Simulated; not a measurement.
Where the states of CaGaN lie

```xyz
6
Lattice="3.5700 0.0000 0.0000 0.0000 3.5700 0.0000 0.0000 0.0000 7.5580" Properties=species:S:1:pos:R:3 pbc="T T T"
Ca    0.0000    1.7850    4.9150
Ca    1.7850    0.0000    2.6430
Ga    0.0000    1.7850    0.6341
Ga    1.7850    0.0000    6.9239
N     0.0000    1.7850    2.4941
N     1.7850    0.0000    5.0639
```

The cell is COD entry 2106735, as deposited and not checked against the literature; nothing was relaxed.

Method: DFT, PBE, all-electron LAPW, scalar-relativistic.

The runs use a Γ-centred 7×7×4 k mesh, Fermi–Dirac smearing of 0.01 eV, basis error target 0.5 meV/atom, no spin polarisation.

States per eV and cell, averaged over 0.6 eV, from -5.8 to 3.6 eV, with energies (bin centres) from the Fermi level; empty bins are left out. 

| E (eV) | total |
| --- | --- |
| -5.6 | 0.64 |
| -5.0 | 1.13 |
| -4.4 | 1.99 |
| -3.8 | 0.25 |
| -3.2 | 3.56 |
| -2.6 | 2.30 |
| -2.0 | 6.50 |
| -1.4 | 5.58 |
| -0.8 | 1.16 |
| -0.2 | 0.75 |
| 0.4 | 0.91 |
| 1.0 | 0.80 |
| 1.6 | 1.14 |
| 2.2 | 1.76 |
| 2.8 | 2.96 |
| 3.4 | 2.74 |

Run time: the run behind this (6 atoms in its input) took 2.1 min on 2 threads (processor not recorded). The program was a development build.
